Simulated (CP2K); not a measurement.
Si2Ni under changes of volume

One of the cells (13.166 Å³/atom); the others are scaled copies at fixed shape and fractional positions:

```
Ni Si
1.0
     3.82262    0.00000    0.00000
     1.91131    3.31049    0.00000
     1.91131    1.10350    3.12116
Ni Si
1 2
Cartesian
  0.0000 0.0000 0.0000
  5.7339 3.3105 2.3409
  1.9113 1.1035 0.7803
```

```yaml
Program: CP2K 2026.2
Functional: PBE
Potentials_or_basis: GTH_POTENTIALS Ni GTH-PBE-q18; POTENTIAL_UZH Si GTH-PBE-q4; TZVP-MOLOPT-SR-GTH, TZVP-MOLOPT-PBE-GTH basis
Density_cutoff: 8163 eV
k_mesh: 9 × 9 × 9
Occupations: fermi-dirac, width 0.05 eV
Spin: collinear spin, ferromagnetic start
Starting_moments: "[1.0, 0.0, 0.0] μB"
```

```tsv
volume (Å³/atom)	energy over the lowest point (meV/atom)	pressure (GPa)
12.376	?	?
12.639	28.31	10.9
12.902	13.35	7.2
13.166	4.07	3.9
13.429	0.00	0.9
13.692	0.71	-1.9
13.956	5.80	-4.4
```

Question: What does the run at 12.376 Å³/atom give?

Answer: Energy over the lowest point 49.50 meV/atom; pressure 14.9 GPa.

Worked out: A Birch-Murnaghan fit of order 3 (a polynomial in V^(-2/3)) to the other rows has its minimum at 13.52 Å³/atom with B0 = V·E''(V) = 144 GPa and B' = 3.5. It gives 49.47 meV/atom at 12.376 Å³/atom, against the run's 49.50, and -dE/dV = 14.9 GPa, against 14.9.

Energies are extrapolated to zero smearing.

Caveats: the basis of atomic orbitals isn't converged, which shifts pressures, moduli and gaps.

Time and hardware: 7 timed runs behind this (PBE single point; inputs of 3 atoms) took 82 s to 2.3 min of wall time each (median 91 s), on 2 threads of Arm Neoverse V2. Launch command: `OMP_NUM_THREADS=2 cp2k.psmp -i si2ni_eos.inp -o si2ni_eos.out`. The hosts were shared with other jobs, which can slow a run.
